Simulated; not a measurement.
What a change of settings does to a run on InBi

The cell is COD entry 1527698, as deposited and not checked against the literature; nothing was relaxed. It differs from other determinations.

First run: DFT, PBE, all-electron PAW with datasets made for the crystal, scalar-relativistic.

Command: `dft run input.yaml --threads 1 --pin off --max-ram 3072MiB --backend cpu --events-out ev --progress --plain --runs-dir out` The run took 63 s on 1 thread of Arm Neoverse V1 (shared host).

```yaml
crystal:
  lattice:
    - [4.972, 0.0, 0.0]
    - [0.0, 4.972, 0.0]
    - [0.0, 0.0, 4.83]
  atoms:
    - { symbol: In, position: [0.0, 0.0, 0.0] }
    - { symbol: In, position: [0.5, 0.5, 0.0] }
    - { symbol: Bi, position: [0.0, 0.5, 0.3855] }
    - { symbol: Bi, position: [0.5, 0.0, 0.6145] }
kpoints:
  mp_grid: { grid: [8, 8, 9] }
  band_path:
    path:
      - [0.0, 0.0, 0.0]
      - [0.0, 0.5, 0.0]
      - [0.5, 0.5, 0.0]
      - [0.0, 0.0, 0.0]
      - [0.0, 0.0, 0.5]
      - [0.0, 0.5, 0.5]
      - [0.5, 0.5, 0.5]
      - [0.0, 0.0, 0.5]
      - [0.0, 0.5, 0.0]
    npoints: 8
scf:
  occupations: { method: fermi_dirac, width: 0.05 }
hamiltonian:
  xc: pbe
  pseudopotentials: { kind: all_electron, datasets: crystal }
output:
  forces: true
  stress: true
  eigenvalues: true
  efg: { contact_densities: true }
```

Result: converged; pressure 2.19 GPa; largest force 0.295 eV/Å; no gap on the k mesh; 9 SCF iterations.

No spin–orbit coupling, which matters for the heavy atoms here.

The input is then changed:

```diff
@@ -10,5 +10,5 @@
     - { symbol: Bi, position: [0.5, 0.0, 0.6145] }
 kpoints:
-  mp_grid: { grid: [8, 8, 9] }
+  mp_grid: { grid: [5, 5, 6] }
   band_path:
     path:
```

Q: What does the second run give?

A: It converged; energy at zero smearing -17.7 meV/atom from the first run; pressure 2.06 GPa; largest force 0.258 eV/Å; no gap on the k mesh; 8 SCF iterations.
